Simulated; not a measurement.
# K₂HS₂NO₆ — field gradients at the nuclei

The cell is a Materials Project structure (computed, not necessarily an observed phase).

```yaml
crystal:
  lattice:
    - [6.37157, -3.86615, 0.00000]
    - [6.37157, 3.86615, 0.00000]
    - [-0.00339, 0.00000, 7.27816]
  atoms:
    - { symbol: K, position: [0.01781, 0.29100, 0.85835] }
    - { symbol: K, position: [0.70900, 0.98219, 0.64165] }
    - { symbol: K, position: [0.98219, 0.70900, 0.14165] }
    - { symbol: K, position: [0.29100, 0.01781, 0.35835] }
    - { symbol: H, position: [0.54719, 0.45281, 0.75000] }
    - { symbol: H, position: [0.45281, 0.54719, 0.25000] }
    - { symbol: S, position: [0.42182, 0.77768, 0.86227] }
    - { symbol: S, position: [0.22232, 0.57818, 0.63773] }
    - { symbol: S, position: [0.57818, 0.22232, 0.13773] }
    - { symbol: S, position: [0.77768, 0.42182, 0.36227] }
    - { symbol: N, position: [0.41557, 0.58443, 0.75000] }
    - { symbol: N, position: [0.58443, 0.41557, 0.25000] }
    - { symbol: O, position: [0.28768, 0.82667, 0.02310] }
    - { symbol: O, position: [0.17333, 0.71232, 0.47691] }
    - { symbol: O, position: [0.71232, 0.17333, 0.97691] }
    - { symbol: O, position: [0.82667, 0.28768, 0.52309] }
    - { symbol: O, position: [0.63616, 0.69683, 0.90771] }
    - { symbol: O, position: [0.30317, 0.36384, 0.59229] }
    - { symbol: O, position: [0.36384, 0.30317, 0.09229] }
    - { symbol: O, position: [0.69683, 0.63616, 0.40771] }
    - { symbol: O, position: [0.34770, 0.94762, 0.73207] }
    - { symbol: O, position: [0.05238, 0.65230, 0.76793] }
    - { symbol: O, position: [0.65230, 0.05238, 0.26793] }
    - { symbol: O, position: [0.94762, 0.34770, 0.23207] }
```

Atom numbers follow the list; atoms alike are taken as one site, whose name carries the number of the first.

Computed with an electronic-structure code: DFT, r2SCAN, plane waves and PAW, scalar-relativistic, 500 eV cutoff, Γ-centred 3×3×3 k-points, Fermi–Dirac smearing 0.02 eV.

C_Q = eQV_zz/h, which is 24.18 MHz for Q = 1 b and V_zz = 10²¹ V/m²; η = (V_xx − V_yy)/V_zz. Directions are in the Cartesian axes of the cell vectors above, for the atom listed; none is given where the gradient is under 0.02 or η is above 0.95.

| site | first atom | first shell | V_zz (10²¹ V/m²) | η | direction of V_zz (x, y, z) |
| --- | --- | --- | --- | --- | --- |
| K | 1 | 9 O at 2.76–3.32 Å; also 1 K at 3.64 Å | -1.19 | 0.59 | -0.33 0.53 0.78 |
| H | 5 | 1 N at 1.02 Å | 3.48 | 0.24 | 0.00 1.00 0.00 |
| S | 7 | 3 O at 1.46–1.47 Å, 1 N at 1.67 Å | 4.89 | 0.19 | 0.79 0.39 0.47 |
| N | 11 | 1 H at 1.02 Å, 2 S at 1.67 Å | -12.71 | 0.25 | -0.56 0.00 0.83 |
| O13 | 13 | 1 S at 1.47 Å; also 3 K at 2.83–3.32 Å | 13.46 | 0.13 | -0.34 0.49 0.80 |
| O17 | 17 | 1 S at 1.46 Å; also 3 K at 3.07–3.13 Å | 13.14 | 0.23 | -0.60 0.76 -0.23 |
| O21 | 21 | 1 S at 1.47 Å; also 3 K at 2.76–2.90 Å | 13.21 | 0.18 | -0.43 -0.64 0.64 |

At O13, O17 and O21 V_zz points along its bond to S (within 2°) in each case. At H V_zz points along its bond to N (within 1°). At S V_zz points along its one bond to N (within 4°).

The largest force is 0.5 eV/Å, so the atoms aren't at the calculated equilibrium and relaxing them would move these values.

The run took 83 s of wall time (83 s of CPU time) and 1.6 GiB at its peak, on 1 thread of Arm Neoverse V1 (aarch64; 8 cores open to the job, memory cap 2.5 GiB, no GPU), a shared host with a load of 0.4 a core.
